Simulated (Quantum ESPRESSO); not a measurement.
Runs of Quantum ESPRESSO 7.5 on SnS2 (Berndtite-2T). It takes space group P-3m1 (No. 164, trigonal). The conventional cell has a = 3.639 Å, b = 3.639 Å, c = 5.868 Å, α = 90.00°, β = 90.00°, γ = 120.00°. Around Sn (site symmetry -3m) lie 6 S at 2.56 Å. Around S (site symmetry 3m) lie 3 Sn at 2.56 Å. 

```tsv
level	potentials or basis	spin	cutoff (eV)	form of the LDA	gap on the mesh (eV)
PBEsol	PseudoDojo 0.4.1 SR PBEsol standard	off	980	-	1.63
PBE	PseudoDojo 0.5 SR PBE standard	off	1225	-	1.72
PBE	PseudoDojo 0.4.1 SR PBE standard	off	980	-	1.72
LDA	PseudoDojo 0.4.1 SR LDA stringent	off	1170	PW92	1.55
PBE	SPMS 1.0 PBE	off	952	-	(a)
PBEsol	PseudoDojo 0.4 FR PBEsol standard	non-collinear, zero start, SOC	980	-	1.63
```

Alike in all rows: task single point; cell as given; k mesh 3 × 3 × 4; smearing fixed; the mesh is coarse, so values aren't converged.

Q: Fill in the values left out.

A: (a) 1.69.

Caveats: all runs use coarse meshes; an odd mesh through Γ misses points on the zone boundary, where band edges often lie; spin-orbit coupling is left out, which moves the levels of the heavy elements (some runs).

A k mesh can miss the band edges, and rows without SOC leave out spin-orbit coupling on Sn.

The runs don't all hold the same shells in valence.

Wall time of the runs with 3 atoms in the input: PBE single point (3 runs), 2 to 10 min each; PBEsol single point, 6 min; LDA single point, 6.7 min; PBEsol single point with spin-orbit coupling, 36 min. They ran on one thread of various Intel Xeon processors. Each time covers all that its run computed. The hosts were shared with other jobs, which can slow a run.
